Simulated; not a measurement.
# Sr₂HfO₄ (I4/mmm), zone-centre modes

The calculation used DFT PBE, scalar-relativistic, plane waves, PAW. Settings: plane waves to 420 eV, k-mesh 8×8×8 (Γ-centred), Gaussian smearing 0.05 eV. Spin–orbit coupling is left out, which can shift energies with elements as heavy as these. No spin polarisation.

Reference structure (relaxed at this level; it needn't be the usual structure):

```
CELL_PARAMETERS angstrom
-2.06323 2.06323 6.40309
2.06323 -2.06323 6.40309
2.06323 2.06323 -6.40309
ATOMIC_POSITIONS crystal
Sr 0.64773 0.64773 0.00000
Sr 0.35227 0.35227 0.00000
Hf 0.00000 0.00000 0.00000
O 0.50000 0.00000 0.50000
O 0.00000 0.50000 0.50000
O 0.83529 0.83529 0.00000
O 0.16471 0.16471 0.00000
```

Harmonic modes by finite displacements of 0.02 Å, without the LO–TO term.

Question: At this geometry, is the structure stable against these modes?

Answer: Yes: no mode is imaginary beyond 10 cm⁻¹, and only the three translations lie near zero.

Question: List the wavenumbers in cm⁻¹.

Answer: 0, 0, 0, 28, 28, 64, 64, 142, 142, 152, 193, 193, 196, 219, 224, 224, 270, 467, 577, 582, 582.

Cost: 1 run of about 4.9 core-minutes, on Intel Xeon Platinum 8488C (Sapphire Rapids) (shared hosts).